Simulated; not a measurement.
Input and command of a calculation (plane waves; scalar-relativistic PAW potentials unless the input names others):

```yaml
crystal:
  lattice:
    - [1.6135570215, 0.9315875807, 5.6319988771]
    - [-1.6135570215, 0.9315875807, 5.6319988771]
    - [0.0, -1.8631751615, 5.6319988771]
  atoms:
    - { symbol: Na, position: [0.5, 0.5, 0.5] }
    - { symbol: Sc, position: [0.0, 0.0, 0.0] }
    - { symbol: O, position: [0.2676653643, 0.2676653643, 0.2676653643] }
    - { symbol: O, position: [0.7323346357, 0.7323346357, 0.7323346357] }
basis:
  ecutwfc: 420
kpoints:
  mp_grid: { grid: [9, 9, 9] }
hamiltonian:
  xc: pbe
scf:
  occupations: { method: fermi_dirac, width: 0.3 }
  n_extra_bands: 0
  max_iter: 80
output:
  forces: true
  eigenvalues: true
  stress: true
```

```bash
dft run input.yaml --threads 1 --pin off --max-ram 2560MiB --backend cpu --events-out ev --progress --plain --runs-dir out
```

Question: What is wrong with this input?

Answer: The program refuses it, because of too few bands (scf.n_extra_bands: not typed → 0). Also changed, but not at fault: scf.occupations: {"method": "gaussian", "width": 0.02} → {"method": "fermi_dirac", "width": 0.3}. With the sound run's settings it is accepted.

Abridged log:
```
Error: inconsistent input (scf.n_extra_bands, scf.occupations.method): n_bands = 16 leaves no empty band above the 16 bands per channel that the deck's 32 electrons occupy, and the occupations search for the Fermi level (a smearing at a finite width, or tetrahedra): a level found among occupied bands alone can fill a metal as an insulator; raise scf.n_extra_bands until at least 17 bands are solved (omitted, it auto-derives to 22) (see scf.n_extra_bands in the input reference)
```